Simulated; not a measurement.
# TiAu (P4/nmm): reference runs

Reference runs on TiAu: the cell as given and a disturbed copy.

Program: an electronic-structure code. These are calculated values, not measurements. Logs are shortened: lines on timing, memory, paths and dates and some standing lists are left out, and cuts for length are marked.

### 1 The crystal as given

The structure is tetragonal, space group P4/nmm (No. 129). Conventional cell: a = 3.322 Å, b = 3.322 Å, c = 6.103 Å, α = 90.00°, β = 90.00°, γ = 90.00°. Au (site symmetry 4mm) is surrounded by 6 Ti at 2.72 to 3.08 Å and 4 Au at 2.90 Å. Ti (site symmetry 4mm) is surrounded by 6 Au at 2.72 to 3.08 Å and 4 Ti at 2.87 Å.

Measurements of this composition are mostly on another form, of space group No. 51.

### 2 Single point, PBEsol

input.yaml reads:

```yaml
crystal:
  lattice:
    - [3.32226218, 0.0, 0.0]
    - [0.0, 3.32226218, 0.0]
    - [0.0, 0.0, 6.10292196]
  atoms:
    - { symbol: Au, position: [0.5, 0.0, 0.63965515] }
    - { symbol: Au, position: [0.0, 0.5, 0.36034485] }
    - { symbol: Ti, position: [0.5, 0.0, 0.13550115] }
    - { symbol: Ti, position: [0.0, 0.5, 0.86449885] }
hamiltonian:
  xc: pbesol
  pseudopotentials: { kind: paw }
kpoints:
  mp_grid: { grid: [8, 8, 5] }
scf:
  occupations: { method: fermi_dirac, width: 0.05 }
output:
  forces: true
  stress: true
  eigenvalues: true
```

Potentials or basis: built-in PAW.

The run is started by

```sh
$ dft run input.yaml --threads 2 --pin off --max-ram 5632MiB --backend cpu --events-out ev --progress --plain --runs-dir out
```

Log:

```text
Warning: RAYON_NUM_THREADS=2 ignored (pool sized by the plan → 2); use --threads N
Engine: dft, aarch64-unknown-linux-gnu
Pseudopotentials: kind: paw
Pseudopotential: Au, paw, valence charge 19, recommended cutoff 420 eV (normal), Au.paw
Pseudopotential: Ti, paw, valence charge 12, recommended cutoff 420 eV (normal), Ti.paw
Functional definition: PBEsol
  exchange = pbesol_x
  correlation = pbesol_c
Crystal: 4 atoms, lattice volume = 67.361 Å³
Basis set: ecut = 420 eV, 1341 PW (Γ), exchange–correlation on 48×48×90 points (8 copies of the dense FFT grid, shifted against one another)
Bands: 38, of which v1, the nominal top of the filled ones, is band 31 counted from 1 (30 counted from 0)
Symmetry: 16 space group operations
Space group: P4/nmm (ITA 129), of the structure as read, at distance tolerance 4.1e-5 Å
k-points: 45 of 320
Non-local potential: Au, projectors of the file, l = 0: 3, l = 1: 2, l = 2: 2, l = 3: 1
Non-local potential: Ti, projectors of the file, l = 0: 3, l = 1: 2, l = 2: 3, l = 3: 1
PAW form: soft (Blöchl's): semilocal exchange-correlation on the pseudo side does not see the compensation charge
PAW frozen core: Au, regenerated for the run's functional, and the local potential with it (the file was generated under x = pbe(κ = 0.804, μ = 0.2195149727645171), c = pbe(β = 0.06672455060314922))
PAW frozen core: Ti, regenerated for the run's functional, and the local potential with it (the file was generated under x = pbe(κ = 0.804, μ = 0.2195149727645171), c = pbe(β = 0.06672455060314922))
PAW one-centre angular grid: Au, 590 points (default); XC on 64 Gauss nodes
PAW one-centre angular grid: Ti, 590 points (default); XC on 64 Gauss nodes
Initial density: superposition of atomic densities (neutral atoms: chi_scale 0, normalization atom), corrected by the library's trained network
Initial wavefunctions: pseudopotential atomic-orbital guess
Functional: x = pbesol(κ = 0.804, μ = 0.12345679012345678), c = pbesol(β = 0.046)
SCF iter   1: F=—  HF=-30963.893836 eV  |F-HF|=—  |Δ(HF+E_count)|=         —  Δρ=1.08e-2  dr2=1.28e-1  ethr=1.77e-3  ⟨swp⟩=3.7  Hψ=5167  notcnv=0
preconditioner: auto → Kerker (q_TF=auto, 2.691 Å⁻¹)  [metal: Δε(μ)=0.026 eV  Ē_g=5.834 eV  σ=0.050 eV  W_gap=0.13  n_scr=20 (ndim 8)  ℏωp=24.8 eV  f_vac=0.000  D(μ)=2.88/eV (n_scr^D=20)]
SCF iter   2: F=—  HF=-30963.878157 eV  |F-HF|=—  |Δ(HF+E_count)|=   1.57e-2  Δρ=4.97e-3  dr2=4.02e-2  ethr=2.06e-4  ⟨swp⟩=2.0  Hψ=2341  notcnv=0  defer=29
SCF iter   3: F=—  HF=-30963.872345 eV  |F-HF|=—  |Δ(HF+E_count)|=   5.81e-3  Δρ=1.01e-3  dr2=3.59e-3  ethr=6.48e-5  ⟨swp⟩=2.0  Hψ=2132  notcnv=0  defer=29
SCF iter   4: F=—  HF=-30963.871836 eV  |F-HF|=—  |Δ(HF+E_count)|=   5.09e-4  Δρ=2.70e-4  dr2=1.16e-4  ethr=5.79e-6  ⟨swp⟩=2.0  Hψ=2118  notcnv=0  defer=29
SCF iter   5: F=—  HF=-30963.871808 eV  |F-HF|=—  |Δ(HF+E_count)|=   2.78e-5  Δρ=5.48e-5  dr2=2.90e-6  ethr=1.87e-7  ⟨swp⟩=2.0  Hψ=2299  notcnv=0  defer=29
SCF iter   6: F=—  HF=-30963.871725 eV  |F-HF|=—  |Δ(HF+E_count)|=   8.30e-5  Δρ=1.74e-5  dr2=2.42e-7  ethr=4.68e-9  ⟨swp⟩=2.0  Hψ=2355  notcnv=0  defer=29
SCF iter   7: F=-30963.871725 eV  HF=-30963.871725 eV  |F-HF|=6.26e-9  |Δ(HF+E_count)|=   2.63e-8  Δρ=4.50e-6  dr2=1.58e-8  ethr=1.61e-10  ⟨swp⟩=6.2  Hψ=5753  notcnv=0
SCF 1 converged in 7 iterations: F = -30963.871725 eV  dr2 = 1.58e-8
SCF converged after 7 iterations
Free energy (F): -30963.871725 eV
Harris-Foulkes:  -30963.871725 eV  (|F-HF|=6.26e-9)
Internal energy: -30963.850151 eV  (E = F + TS)
E sigma→0 (E₀):  -30963.860938 eV
Entropy (-TS):   -0.021574 eV (-5.394 meV/atom)
Fermi energy:    17.395879 eV
--- Per-component energies (eV) ---
  E_band       = -782.951854
  E_kinetic    = 1751.745348
  E_local      = -5412.957327  (includes V_loc(G=0)·N_el)
  E_nonlocal   = 166.668326
  E_hartree    = 2284.987577
  E_xc         = -648.918305
  E_vxc        = -795.352996  (∫ρ·V_xc dr)
  E_paw        = -21172.519568  (= ΣΔE_a)
  E_vpaw       = -1063.033934  (= ΣTr[D̂ρ^β])
  E_aug_tail   = 0.002904  (compensation charges beyond the density's cutoff)
  E_ewald      = -7933.756833
  E_core_change = 0.897727  (= ΣΔE_core)
  E_smearing   = -0.021574  (= −TS)
  E_closure    = -0.000000  (closes the sum)
  Σ components = -30963.871725   (vs F -30963.871725, Δ=0.00e0)
--- Forces (eV/Å), atoms counted from 1 ---
  atom   1  Au     0.00000000     0.00000000    -0.00946823
  atom   2  Au    -0.00000000     0.00000000     0.00946823
  atom   3  Ti    -0.00000000     0.00000000     0.02005302
  atom   4  Ti     0.00000000     0.00000000    -0.02005302
  max |Σ_I F_I| component: 0.00e0 eV/Å
--- Stress (GPa, compression-positive) ---
       -3.368020      -0.000000       0.000000
       -0.000000      -3.368020       0.000000
        0.000000       0.000000      -4.427115
  P = ⅓ Tr σ = -3.7211 GPa (-37.211 kbar)
--- Band table (eV; the first three rows and the last of 45) ---
  k-point 0: bands = ["-88.7930", "-88.7858", "-40.2038", "-40.1678", "-40.1678", "-40.1424", "-40.1102", "-40.1102", "-39.4161", "-39.3243", "-15.8718", "-15.7627", "-15.7627", "-15.6764", "-15.5632", "-15.5632", "8.5404", "10.8949", "10.9096", "12.3995", "12.3995", "12.4754", "12.5310", "12.5960", "13.1885", "13.4808", "13.4808", "13.7428", "15.2868", "16.5217", "17.9328", "17.9328", "18.7387", "18.8121", "19.5537", "19.6159", "19.6159", "20.0460"]
  k-point 1: bands = ["-88.7930", "-88.7858", "-40.2027", "-40.1678", "-40.1678", "-40.1440", "-40.1102", "-40.1102", "-39.4146", "-39.3252", "-15.8715", "-15.7628", "-15.7628", "-15.6775", "-15.5631", "-15.5631", "8.6771", "10.9108", "10.9338", "12.1995", "12.3936", "12.3936", "12.4234", "12.5399", "13.1242", "13.5115", "13.5115", "13.7268", "15.6375", "16.5904", "17.9673", "17.9673", "18.7703", "18.7746", "19.3392", "19.3392", "19.4847", "20.1345"]
  k-point 2: bands = ["-88.7930", "-88.7858", "-40.2008", "-40.1678", "-40.1678", "-40.1467", "-40.1102", "-40.1102", "-39.4121", "-39.3268", "-15.8710", "-15.7629", "-15.7629", "-15.6794", "-15.5629", "-15.5629", "8.9567", "10.8521", "10.9760", "11.6840", "12.3377", "12.3847", "12.3847", "12.5549", "13.0639", "13.5614", "13.5614", "13.7005", "16.0276", "16.7047", "18.0608", "18.0608", "18.7093", "18.8236", "18.9152", "18.9152", "19.3718", "20.0919"]
  k-point 44: bands = ["-88.7887", "-88.7887", "-40.1950", "-40.1950", "-40.1645", "-40.1645", "-40.1196", "-40.1196", "-39.3601", "-39.3601", "-15.8963", "-15.8963", "-15.7564", "-15.7564", "-15.6102", "-15.6102", "11.0180", "11.0180", "11.4713", "11.4713", "12.8952", "12.8952", "13.1705", "13.1705", "14.0289", "14.0289", "15.1690", "15.1690", "16.0419", "16.0419", "16.6550", "16.6550", "18.8484", "18.8484", "19.8875", "19.8875", "20.6411", "20.6411"]
```

Wall time 2.9 s (2 threads of Arm Neoverse V2, shared host); peak memory 0.39 GiB.

Results:

```
Free energy            : -30963.8717 eV
Pressure               : -3.7 GPa
Largest force          : 0.020 eV/Å
Band gap on the k mesh : none (metal or under the smearing width)
```

Forces on the atoms (eV/Å):
```
Au   0.000  0.000 -0.009
Au   0.000  0.000  0.009
Ti   0.000  0.000  0.020
Ti   0.000  0.000 -0.020
```

Caveat: the PAW data sets come from PBE, with cores solved anew for the run's functional, which leaves a small shift of forces and pressure.

### 3 Single point, PBEsol (atoms moved at random, drawn with an rms of 0.05 Å)

input.yaml reads:

```yaml
crystal:
  lattice:
    - [3.32226218, 0.0, 0.0]
    - [0.0, 3.32226218, 0.0]
    - [0.0, 0.0, 6.10292196]
  atoms:
    - { symbol: Au, position: [0.507083, -0.00554, 0.64533] }
    - { symbol: Au, position: [0.004848, 0.493488, 0.364537] }
    - { symbol: Ti, position: [0.503593, 0.000466, 0.136154] }
    - { symbol: Ti, position: [0.007384, 0.493662, 0.87126] }
hamiltonian:
  xc: pbesol
  pseudopotentials: { kind: paw }
kpoints:
  mp_grid: { grid: [8, 8, 5] }
scf:
  occupations: { method: fermi_dirac, width: 0.05 }
output:
  forces: true
  stress: true
  eigenvalues: true
```

Potentials or basis: built-in PAW.

The run is started by

```sh
$ dft run input.yaml --threads 2 --pin off --max-ram 5632MiB --backend cpu --events-out ev --progress --plain --runs-dir out
```

Log:

```text
Warning: RAYON_NUM_THREADS=2 ignored (pool sized by the plan → 2); use --threads N
[... 3 set-up lines as earlier in the session ...]
[... 63 lines left out ...]
  P = ⅓ Tr σ = -3.8559 GPa (-38.559 kbar)
--- Band table (eV; the first three rows and the last of 162) ---
  k-point 0: bands = ["-88.7850", "-88.7676", "-40.1929", "-40.1541", "-40.1541", "-40.1300", "-40.0955", "-40.0952", "-39.4132", "-39.3132", "-15.8700", "-15.7660", "-15.7657", "-15.6705", "-15.5477", "-15.5470", "8.5605", "10.9119", "10.9443", "12.4141", "12.4169", "12.4953", "12.5715", "12.5951", "13.1843", "13.4876", "13.4890", "13.7639", "15.2760", "16.4516", "17.9353", "17.9377", "18.6786", "18.8535", "19.5122", "19.6153", "19.6154", "20.1007"]
  k-point 1: bands = ["-88.7850", "-88.7676", "-40.1917", "-40.1541", "-40.1541", "-40.1317", "-40.0955", "-40.0952", "-39.4118", "-39.3141", "-15.8697", "-15.7661", "-15.7658", "-15.6716", "-15.5477", "-15.5469", "8.6999", "10.9287", "10.9695", "12.1927", "12.4040", "12.4099", "12.4442", "12.5808", "13.1138", "13.5203", "13.5217", "13.7474", "15.6401", "16.5199", "17.9671", "17.9693", "18.7091", "18.8171", "19.3393", "19.3400", "19.4462", "20.1725"]
  k-point 2: bands = ["-88.7850", "-88.7676", "-40.1897", "-40.1541", "-40.1541", "-40.1345", "-40.0956", "-40.0952", "-39.4095", "-39.3155", "-15.8692", "-15.7662", "-15.7659", "-15.6734", "-15.5475", "-15.5468", "8.9872", "10.8640", "11.0137", "11.6747", "12.3462", "12.3992", "12.4021", "12.5965", "13.0464", "13.5731", "13.5750", "13.7205", "16.0465", "16.6329", "18.0536", "18.0551", "18.7547", "18.7607", "18.9200", "18.9217", "19.3377", "20.1323"]
  k-point 161: bands = ["-88.7835", "-88.7676", "-40.1810", "-40.1808", "-40.1598", "-40.1459", "-40.1054", "-40.1050", "-39.3549", "-39.3509", "-15.9036", "-15.9031", "-15.7545", "-15.7503", "-15.5914", "-15.5907", "11.0377", "11.0514", "11.4853", "11.4855", "12.9069", "12.9072", "13.1548", "13.1656", "14.0359", "14.0553", "15.1777", "15.2089", "16.0503", "16.0508", "16.6555", "16.6558", "18.8704", "18.8921", "19.8892", "19.8907", "20.6146", "20.6207"]
```

Run time: 16 s. Hardware: 2 threads of Arm Neoverse V2, shared host; peak memory 0.54 GiB.

Results:

```yaml
Free_energy: -30963.8638 eV
Pressure: -3.9 GPa
Largest_force: 0.347 eV/Å
Band_gap_on_the_k_mesh: none (metal or under the smearing width)
```

Forces on the atoms (eV/Å):
```
Au  -0.016 -0.004 -0.056
Au   0.002  0.092 -0.017
Ti   0.067 -0.178  0.291
Ti  -0.053  0.089 -0.217
```

Stress tensor (GPa, compression positive):
```
-3.69  0.00  0.02
 0.00 -3.69  0.02
 0.02  0.02 -4.19
```

Caveat: the PAW data sets come from PBE, with cores solved anew for the run's functional, which leaves a small shift of forces and pressure. Spin-orbit coupling is left out, which matters for the levels of Au.
